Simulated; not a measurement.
Runs of the program on KCl (Sylvite). Symmetry: Fm-3m, No. 225, cubic system. Conventional cell: a = 6.293 Å, b = 6.293 Å, c = 6.293 Å, α = 90.00°, β = 90.00°, γ = 90.00°. Around K (site symmetry m-3m) lie 6 Cl at 3.15 Å. Around Cl (site symmetry m-3m) lie 6 K at 3.15 Å.

```csv
task,level,spin,cell,cutoff (eV),smearing,gap on the mesh (eV),pressure (GPa),moment (μB)
single point,PBE,off,as given,139,gaussian 0.02 eV,(b),0.8,-
band structure,r2SCAN,off,as given,139,fermi-dirac 0.05 eV,5.83,0.0,-
single point,PBEsol,off,as given,140,gaussian 0.1 eV,5.03,-0.4,-
band structure,LDA,off,as given,139,fermi-dirac 0.05 eV,(a),-2.0,-
band structure,PBEsol,off,as given,140,fermi-dirac 0.05 eV,5.03,-0.4,-
single point,BLYP+D3(BJ),"collinear, ferromagnetic start",as given,139,gaussian 0.1 eV,5.18,-0.7,0.00
relaxation of cell and atoms,RPBE,"collinear, program default start",relaxed,-,gaussian 0.1 eV,5.08,0.0,0.00
```

Alike in all rows: potentials or basis all-electron LAPW, scalar-relativistic; k mesh 7 × 7 × 7; basis error allowed 0.001 eV/atom.

Problem. Fill in the values left out.

Solution. (a) 4.74; (b) 5.19.

Caveats: an odd mesh through Γ misses points on the zone boundary, where band edges often lie (some runs); the starting moments weren't kept (some runs).

Wall-clock times with 2 atoms in the input: PBE single point, 2.5 s; PBEsol single point, 2.8 s; PBEsol band structure, 4 s; LDA band structure, 4.1 s; r2SCAN band structure, 5.4 s; BLYP+D3(BJ) single point, 6.9 s; RPBE cell relaxation, 10 s. They ran on one thread of Arm Neoverse V2. Each time covers all that its run computed. The hosts were shared, and the program was a development build.
